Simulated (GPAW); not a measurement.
Runs of GPAW 26.7.0 on C. It takes space group P6_3/mmc (No. 194, hexagonal). The conventional cell has a = 2.522 Å, b = 2.522 Å, c = 8.237 Å, α = 90.00°, β = 90.00°, γ = 120.00°. C (site symmetry 3m) is surrounded by 4 C at 1.54 Å. C (site symmetry 3m) has 4 C at 1.54 Å as nearest neighbours. This is a hexagonal form of diamond, not graphite.

| task | level | potentials or basis | cell | band path | band points | optimizer | fmax | max steps | gap on the mesh (eV) | pressure (GPa) | relaxed volume (Å³/atom) | largest force (eV/Å) |
| --- | --- | --- | --- | --- | --- | --- | --- | --- | --- | --- | --- | --- |
| band structure | LDA | PAW data sets generated in the run's folder for this functional, pw | as given | GMKGALHA,LM,KH | 100 | - | - | - | (a) | -12.9 | - | 0.33 |
| band structure | TASK | GPAW PAW data sets (gpaw-data 1.2.1), pw | as given | GMKGALHA,LM,KH | 60 | - | - | - | (b) | (c) | - | 0.40 |
| relaxation of cell and atoms | revPBE+D3(BJ) | the program's PAW data sets (release 1.2.1) made for this functional, pw | relaxed | - | - | LBFGS | 0.05 eV/Å | 60 | 4.57 | 0.2 | 5.61 | 0.01 |
| relaxation of cell and atoms | BLYP+D3 | PAW data sets generated in the run's folder for this functional, pw | relaxed | - | - | BFGS | 0.05 eV/Å | 40 | 4.85 | -0.2 | 5.76 | 0.01 |

Alike in all rows: no spin polarisation; k mesh 7 × 7 × 2; cutoff (eV) 800; smearing fermi-dirac 0.05 eV; the mesh is coarse, so values aren't converged.

Question: Fill in the values left out.

Answer: (a) 4.38; (b) 4.67; (c) 13.9.

Caveats: the real-space grid changes only in steps as the cell moves (some runs); an odd mesh through Γ misses points on the zone boundary, where band edges often lie (some runs); the PAW data sets were made with another functional, which shifts forces and pressure a little (some runs).

Wall time of the runs with 8 atoms in the input: BLYP+D3 cell relaxation, 1.8 min; revPBE+D3(BJ) cell relaxation, 2.6 min; LDA band structure, 2.6 min; TASK band structure, 4.7 min. They ran on one thread of Arm Neoverse V1 or Arm Neoverse V2. Each time covers all that its run computed. The hosts were shared with other jobs.
